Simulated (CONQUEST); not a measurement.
Runs of CONQUEST 1.3 on ZnS. Symmetry: F-43m, No. 216, cubic system. The conventional cell has a = 5.404 Å, b = 5.404 Å, c = 5.404 Å, α = 90.00°, β = 90.00°, γ = 90.00°. Around Zn (site symmetry -43m) lie 4 S at 2.34 Å. S (site symmetry -43m) is surrounded by 4 Zn at 2.34 Å. 

```tsv
task	level	potentials or basis	spin	cell	k mesh	gap on the mesh (eV)	pressure (GPa)
single point	PBE	PseudoDojo NC PBE, SZP, grid cutoff 120 Ha	off	as given	7 × 7 × 5	2.48	5.1
single point	PBE	PseudoDojo NC PBE, SZP, grid cutoff 120 Ha	off	as given	6 × 6 × 4	2.48	5.1
single point	PBE	PseudoDojo NC PBE, SZ, grid cutoff 120 Ha	off	as given	7 × 7 × 5	1.53	(a)
single point	PBE	PseudoDojo NC PBE, DZP, grid cutoff 150 Ha	off	atoms moved at random, drawn with an rms of 0.05 Å	7 × 7 × 5	2.29	4.2
```

Alike in all rows: smearing fermi-dirac 0.05 eV.

Task: Fill in the values left out.

Result: (a) 13.7.

Caveats: the basis of atomic orbitals isn't converged, which shifts pressures, moduli and gaps; the atomic basis is small (some runs); an odd mesh through Γ misses points on the zone boundary, where band edges often lie (some runs); the run breaks the cell's symmetry a little (some runs).

Time and hardware: 4 timed runs behind this (PBE single point) took 9.1 to 35 s of wall time each, on one thread of various AMD EPYC and Intel Xeon processors. Launch command: `Conquest`. The hosts were shared, so the times are rough.
